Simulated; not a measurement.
ThH2:

```xyz
3
Lattice="-2.0500 2.0500 2.5150 2.0500 -2.0500 2.5150 2.0500 2.0500 -2.5150" Properties=species:S:1:pos:R:3 pbc="T T T"
Th    0.0000    0.0000    0.0000
H     2.0500    0.0000    1.2575
H     0.0000    2.0500    1.2575
```

| Property | Result |
| --- | --- |
| Program | unnamed code |
| Task | single point |
| Functional | PBE |
| Potentials or basis | all-electron LAPW, scalar-relativistic |
| Cutoff | 185 eV (chosen from the basis error) |
| Basis error allowed | 0.001 eV/atom |
| k mesh | 9 × 9 × 9 |
| Occupations | fermi-dirac, width 0.05 eV |
| Spin | no spin polarisation |

On this cell: pressure -3.2 GPa; largest force under 0.003 eV/Å; band gap on the k mesh none (metal or under the smearing width).

The same run follows on a disturbed copy (atoms moved at random, drawn with an rms of 0.05 Å):

```xyz
3
Lattice="-2.0500 2.0500 2.5150 2.0500 -2.0500 2.5150 2.0500 2.0500 -2.5150" Properties=species:S:1:pos:R:3 pbc="T T T"
Th    0.0040   -0.0076   -0.0140
H     2.0604    0.0039    1.2506
H     0.0063    2.0139    1.2822
```

Problem. What does the disturbed cell give?

Solution. The energy (extrapolated to zero smearing) moves by +1.3 meV/atom; pressure -3.2 GPa; largest force 0.142 eV/Å; band gap on the k mesh none (metal or under the smearing width).

Forces in eV/Å, atoms in the order of the input:
```
Th   0.025 -0.038  0.123
H   -0.019 -0.043 -0.007
H   -0.006  0.081 -0.116
```

Stress tensor (GPa, compression positive):
```
-2.90  0.00 -0.05
 0.00 -3.59  0.46
-0.05  0.46 -3.17
```

Caveats: spin-orbit coupling is left out, which moves the levels of the heavy elements.

Run times: of two timed runs behind this (PBE single point; inputs of 3 atoms), the shorter took 4.2 s of wall time and the longer 27 s, on 4 threads of Arm Neoverse V1. Launch command: `dft run input.yaml --threads 4 --pin off --max-ram 12288MiB --backend cpu --events-out ev --progress --plain --runs-dir out`. The hosts were shared, so the times are rough. The program was a development build.
